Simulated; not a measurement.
Superlattices of relaxed bulk TaC (Fm-3m, 11.20 Å³/atom, gap on the mesh 0.00 eV) and TiC in the same structure; m/n counts planes of the exchanged element, first for TaC. Cell and atoms are relaxed, and the formation energy counts from both relaxed end members.

Method: DFT PBE, scalar-relativistic, plane waves, PAW.

Cutoff 420 eV, Gaussian smearing of 0.10 eV, energies at zero smearing, symmetry of each start kept, no spin polarisation.

| start | atoms | k mesh | formation energy (meV/atom) | volume (Å³/atom) |
| --- | --- | --- | --- | --- |
| 4/2 along [110] | 12 | 12×8×4 | -36.3 | 10.89 |
| 3/3 along [111] | 12 | 12×12×4 | -16.6 | 10.73 |
| 4/5 along [111] | 18 | 12×12×2 | -6.3 | 10.67 |

Zero in every row: gap on the mesh (eV).

Spin-orbit coupling is left out, which matters for the bands of heavy elements.

Small energy differences in metals hang on the k mesh (about 10 mJ/m² or 1 to 2 meV/atom on the mesh of the relaxation).

Run times: 8 timed runs behind this needed 2.5 s to 3 min of wall time each (median 15 s), on 1 to 4 threads of various Arm Neoverse and Intel Xeon processors (where recorded). Some hosts were shared with other jobs. The program was a development build.
